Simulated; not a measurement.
**ZnNi: do energies and stresses tell the same story?**

Theory: DFT r2SCAN, scalar-relativistic, plane waves, PAW.

Cutoff 500 eV; k points 14×14×14 on the computed 2-atom cell (Γ-centred); Gaussian smearing, width 0.10 eV; collinear spin from starting moments 0 0.23 μB.

Relaxed cell: Pm-3m, a = 2.850 Å, b = 2.850 Å, c = 2.850 Å, α = 90.00°, β = 90.00°, γ = 90.00°, 2 atoms in the primitive cell. Whether it is the stable form of this composition wasn't checked.

Energies at zero smearing and pressures from the stress tensor, at volumes with shape and atoms relaxed:
```
V (Å³/atom) E − E(first) (meV/atom) P (GPa)
     10.184                     0.00    29.15
     10.531                   -52.65    19.79
     10.878                   -86.98    12.08
     11.225                  -105.99     5.54
     11.572                  -111.92     0.02
     11.919                  -106.84    -4.61
     12.267                   -92.52    -8.51
     12.729                   -61.58   -12.74
```

Check P = −dE/dV between neighbouring volumes, and get the bulk modulus from the pressures alone.

With 1 eV/Å³ = 160.2 GPa:
| middle V (Å³/atom) | −ΔE/ΔV (GPa) | mean P (GPa) |
| --- | --- | --- |
| 10.357 | 24.300 | 24.469 |
| 10.704 | 15.843 | 15.937 |
| 11.051 | 8.770 | 8.810 |
| 11.399 | 2.737 | 2.780 |
| 11.746 | -2.343 | -2.296 |
| 12.093 | -6.608 | -6.563 |
| 12.498 | -10.711 | -10.628 |

The two differ by 0.17 GPa at most. The mean of two end pressures misses the average over a step by about ΔV² P″/12, up to 0.13 GPa here; with that taken off 0.07 GPa remains. The stress is the derivative of the free energy, not of the energy at zero smearing, and with free energies 0.02 GPa remains. The largest site moment goes from 0.00 to 0.26 μB along the series, which bends P(V). Around V = 11.572 Å³/atom, the two neighbours give B = −V ΔP/ΔV = 11.572 × 10.15 / 0.694 = 169.2 GPa, against B0 = 168.0 GPa from the Birch–Murnaghan fit of the energies.

The state reached may not be the lowest one.

Only this magnetic start was tried.

Time and hardware: 9 of the runs behind this (inputs of 2 atoms) needed 24 s to 1.9 min of wall time each (median 32 s), on one thread of Arm Neoverse V1 or Arm Neoverse V2. For example: r2SCAN single point (7 runs), 24 s to 1.9 min each; r2SCAN cell relaxation, 76 s. Launch command: `dft run input.yaml --threads 1 --pin off --max-ram 2560MiB --backend cpu --events-out ev --progress --plain --runs-dir out`. The times give a sense of scale, and aren't a controlled comparison. The hosts were shared, and the program was a development build.
